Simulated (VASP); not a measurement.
Runs of VASP 6.6.1 on AgI. The structure is cubic, space group Fm-3m (No. 225). The conventional cell has a = 6.169 Å, b = 6.169 Å, c = 6.169 Å, α = 90.00°, β = 90.00°, γ = 90.00°. Around Ag (site symmetry m-3m) lie 6 I at 3.08 Å. I (site symmetry m-3m) is surrounded by 6 Ag at 3.08 Å. Measurements of this composition are mostly on another form, of space group No. 229.

```tsv
level	potentials or basis	k mesh	cutoff (eV)	mesh quality	gap on the mesh (eV)	pressure (GPa)	relaxed volume (Å³/atom)
PBE	VASP PAW PBE potentials, release 64 (Ag, I)	8 × 8 × 8	600	not flagged	(a)	0.1	29.09
PBE	VASP PAW PBE potentials, release 64 (Ag, I)	4 × 4 × 4	300	coarse	0.71	0.0	-
PBE+D3(BJ)	VASP PAW PBE potentials, release 64 (Ag, I)	8 × 8 × 8	600	not flagged	(c)	0.0	-
PBEsol	VASP PAW PBE potentials, release 64 (Ag, I)	8 × 8 × 8	600	not flagged	(b)	0.0	26.77
LDA	VASP PAW LDA potentials, release 64 (Ag, I)	8 × 8 × 8	600	not flagged	0.18	0.0	25.69
```

Alike in all rows: task relaxation of cell and atoms; no spin polarisation; cell relaxed; smearing gaussian 0.03 eV.

Question: Fill in the values left out.

Answer: (a) 0.72; (b) 0.38; (c) 0.55.

Caveats: some runs use coarse meshes; spin-orbit coupling is left out, which moves the levels of the heavy elements; the relaxation stopped at its first step, so nothing moved (some runs); the cutoff is under 1.25 times the usual one of these potentials, so pressure, stress and relaxed cells hold a basis-set (Pulay) error (some runs); the PAW data sets were made with another functional, which shifts forces and pressure a little (some runs).

A k mesh can miss the band edges, and the runs leave out spin-orbit coupling on Ag, I.

Wall-clock times with 2 atoms in the input: PBE cell relaxation (2 runs), 4.2 to 32 s each; PBEsol cell relaxation, 19 s; PBE+D3(BJ) cell relaxation, 22 s; LDA cell relaxation, 84 s. They ran on one MPI rank of various Intel Xeon processors. Launch command: `mpirun -np 1 vasp_std > vasp.out`. This isn't a like-for-like benchmark. The hosts were shared with other jobs, which can slow a run.
